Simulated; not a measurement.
# CSO (R3m), one atom moved over a plane

All numbers below come from DFT r2SCAN, scalar-relativistic, plane waves, PAW. Settings: plane waves to 500 eV, k-mesh 6×6×6 (Γ-centred), Gaussian smearing 0.05 eV. No spin polarisation. Energies are free energies at this smearing, counted from the undisturbed cell; pressure is positive in compression.

The undisturbed cell (as given, not relaxed at this level; it stands at -1.7 GPa, and it needn't be the usual structure):

```
C S O
1.0
     3.29399    1.90179    2.02352
    -3.29399    1.90179    2.02352
     0.00000   -3.80357    2.02352
C S O
1 1 1
Direct
  0.79770 0.79770 0.79770
  0.54100 0.54100 0.54100
  0.99149 0.99149 0.99149
```

The cell holds molecules and no dispersion correction was added, so their binding is poorly described.

Atom 2 (S) is moved by p along (1.000, 0.000, 0.000) and q along (0.000, 1.000, 0.000) (Å), all else fixed. Points are written (p, q).

Energy above the undisturbed cell in eV/cell (a dash: not computed):

| p \ q | -0.300 | -0.150 | 0.000 | 0.150 | 0.300 |
| --- | --- | --- | --- | --- | --- |
| -0.300 | 0.24 | 0.14 | 0.11 | 0.13 | 0.23 |
| -0.150 | 0.14 | – | 0.02 | – | – |
| 0.000 | 0.10 | – | 0.00 | – | 0.11 |
| 0.150 | 0.14 | – | 0.02 | – | – |
| 0.300 | 0.24 | 0.14 | 0.11 | 0.13 | 0.23 |

Pressure in GPa:

```
 p \ q  -0.300  -0.150  0.000  0.150  0.300
-0.300    -4.1    -3.3   -3.0   -3.4   -4.2
-0.150    -3.3       –   -2.1      –      –
 0.000    -3.1       –   -1.7      –   -3.0
 0.150    -3.3       –   -2.1      –      –
 0.300    -4.1    -3.3   -3.0   -3.4   -4.2
```

Gap on the k-mesh in eV:

| p \ q | -0.300 | -0.150 | 0.000 | 0.150 | 0.300 |
| --- | --- | --- | --- | --- | --- |
| -0.300 | 4.07 | 4.41 | 4.66 | 4.78 | 4.34 |
| -0.150 | 4.55 | – | 5.12 | – | – |
| 0.000 | 4.91 | – | 5.38 | – | 4.55 |
| 0.150 | 4.55 | – | 5.12 | – | – |
| 0.300 | 4.07 | 4.41 | 4.66 | 4.78 | 4.34 |

Run times: 10 of the runs behind this (r2SCAN single point; inputs of 3 atoms) took 3.8 to 15 s of wall time each (median 11 s), on one thread (processor not recorded). The program was a development build.
